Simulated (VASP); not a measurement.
# Mg₂Ge: restarted molecular dynamics, 2 variants

Mg₂Ge, Fm-3m (no. 225), 12 atoms in the cell. PBE, molecular dynamics; PAW potentials Ge, Mg (PBE set).

| Restart from | Temperature at the end (K) | The same without a restart (K) | Potential energy at the end (eV/atom) | The same without a restart (eV/atom) | Electronic steps in the first step after the restart | Time (s) |
|---|---|---|---|---|---|---|
| CONTCAR with velocities, WAVECAR read | 334.0 | 334.0 | -2.68537 | -2.68537 | 4 | 197 |
| CONTCAR with velocities, no WAVECAR | 334.0 | 334.0 | -2.68537 | -2.68537 | 15 | 205 |

Limits: 120 fs of 12 atoms are too short for converged averages.

## Input of the first row

INCAR.step1:
```
GGA = PE ; PREC = Normal
ENCUT = 200 ; EDIFF = 1E-6
NELMIN = 4 ; NELM = 60
ALGO = Fast ; LREAL = Auto
LASPH = True ; ISMEAR = -1
SIGMA = 0.05 ; ISYM = 0
LWAVE = True ; LCHARG = False
IBRION = 0 ; NSW = 30
POTIM = 2.0 ; TEBEG = 600
ISIF = 2 ; RANDOM_SEED = 726791 0 0
MDALGO = 2 ; SMASS = -3
KPAR = 2
```

INCAR.step2, as INCAR.step1 but for:
```
- LWAVE = True
+ LWAVE = False
```

KPOINTS:
```
k-points
0
Monkhorst-Pack
  2 2 2
```

POSCAR.step1:
```
Mg2Ge
1.0
    6.3780000000      0.0000000000      0.0000000000
    0.0000000000      6.3780000000      0.0000000000
    0.0000000000      0.0000000000      6.3780000000
Ge Mg
4 8
Direct
    0.0000000000      0.0000000000      0.0000000000
    0.0000000000      0.5000000000      0.5000000000
    0.5000000000      0.0000000000      0.5000000000
    0.5000000000      0.5000000000      0.0000000000
    0.2500000000      0.2500000000      0.7500000000
    0.2500000000      0.7500000000      0.7500000000
    0.2500000000      0.7500000000      0.2500000000
    0.2500000000      0.2500000000      0.2500000000
    0.7500000000      0.2500000000      0.2500000000
    0.7500000000      0.7500000000      0.2500000000
    0.7500000000      0.7500000000      0.7500000000
    0.7500000000      0.2500000000      0.7500000000
```

Commands (each step's output is kept before the next begins):
```
cat potpaw_PBE.64/Ge/POTCAR potpaw_PBE.64/Mg/POTCAR > POTCAR
cp INCAR.step1 INCAR
cp POSCAR.step1 POSCAR
mpirun -np 2 vasp_std > vasp.out
cp CONTCAR POSCAR
cp INCAR.step2 INCAR
mpirun -np 2 vasp_std > vasp.out
```

Changes of the last row against the first:
```
(step 1)
- LWAVE = True
+ LWAVE = False
```

VASP 6.6.1 took 197 s on 2 cores (AMD EPYC 7R13 (Zen 3)), a shared host.
